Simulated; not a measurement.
**LaTaTiO₆ — ⁴⁹Ti nuclear quadrupole resonance**

Cell: a computed structure from the Materials Project (it need not be an observed phase), atoms as given.

Space group C2 (No. 5); a = 11.3142, b = 8.9144, c = 5.3081 Å, β = 114.90°.

```
site  Wyckoff  site symmetry       x       y       z
 La1       2b              2  0.5000  0.6946  0.5000
 La2       2a              2  0.5000  0.3047  0.0000
  Ti       4c              1  0.2647  0.9177  0.7990
  Ta       4c              1  0.7346  0.0814  0.7005
  O7       4c              1  0.6452  0.7576  0.2811
  O9       4c              1  0.3568  0.2460  0.2194
 O11       4c              1  0.1415  0.0429  0.8962
 O13       4c              1  0.8586  0.9562  0.6021
 O15       4c              1  0.3586  0.9185  0.2059
 O17       4c              1  0.6415  0.0799  0.2901
```

One atom of each set is listed; the run and its k-mesh use a cell of 18 atoms with edges of 7.20, 7.20, 5.31 Å.

Level of theory: DFT, PBE, plane waves and PAW, scalar-relativistic, 420 eV cutoff, Γ-centred 4×4×5 k-points, Fermi–Dirac smearing 0.02 eV.

⁴⁹Ti: I = 7/2, Q = 247.0 mb (year-2017 value). Static lattice, zero field.

(1) At which frequencies do the ⁴⁹Ti NQR lines lie?

(2) And for Ti-47 (I = 5/2, Q = 302.0 mb) on Ti?

## Answers

(1) For I = 7/2 and η = 0 the lines are |C_Q|/14 times 1, 2 and 3; η shifts the lowest up most. At large η the states mix, and weaker lines appear at sums of the main ones; lines under 5 % of the strongest are left out.

| site | atoms | V_zz (10²¹ V/m²) | C_Q (MHz) | η | line frequencies (MHz) |
| --- | --- | --- | --- | --- | --- |
| Ti | 2 | -2.35 | -14.0 | 0.48 | 1.62, 1.86, 2.93, 3.47 |

(2) C_Q scales with Q to -17.1 MHz, with lines at 3.15, 4.94 MHz.

Timing: a run of the calculation behind this (18 atoms in its input) needed 84 s of wall time on one thread of Intel Xeon Platinum 8259CL (Skylake/Cascade Lake). Command: `dft run input.yaml --threads 1 --pin off --max-ram 2560MiB --backend cpu --events-out ev --progress --plain --runs-dir out`. The host was shared, so the time is rough. The program was a development build.
